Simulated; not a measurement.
## BaCuGe: strain energy, fitted

BaCuGe, P-6m2, a = 4.281 Å, c = 4.995 Å. The structure is a Materials Project entry; whether it is the stable form wasn't checked. The program: PBE, PAW, 420 eV, Γ-centred 12×12×8 mesh on 3 atoms, Gaussian smearing 0.10 eV; no spin polarisation. Series: biaxial strain in the a-b plane, c and atoms relaxed; x is the strain in per cent. y is the free energy over the unstrained cell, V0 = 26.430 Å³/atom.

| x (%) | y (meV/atom) |
| --- | --- |
| -6.0 | ? |
| -4.0 | 32.78 |
| -2.0 | 7.70 |
| 0.0 | 0.00 |
| 2.0 | 6.28 |
| 4.0 | 22.76 |
| 6.0 | 44.15 |

Fit y = c2 x² + c3 x³ to the other rows, turn c2 into a modulus, and predict the missing energy.

Least squares on the rows shown. y = 1.7259 x² − 0.082526 x³. In eV per unit strain² c2 is 17.26; M is the biaxial modulus (E = M V0 ε²): 17.26 × 160.2 / (26.430) = 105 GPa. At x = -6.0 the fit asked for gives 79.96 meV/atom. The run gave 79.37 meV/atom, so the fit is 0.59 meV/atom too high, 0.74 % of the span of the series, against an rms of 0.22 meV/atom on the fitted rows. The row lies outside the fitted range. With a term in x⁴ added, a fit to the same known rows predicts 78.10 meV/atom, which misses by about as much or more on the other side: the known rows don't fix the higher terms.

Wall times with 3 atoms in the input, where recorded: PBE single point, 16 s; PBE cell relaxation (6 runs), 40 to 93 s each. They ran on one thread (processor not recorded). The times give a sense of scale, and aren't a controlled comparison. The program was a development build.
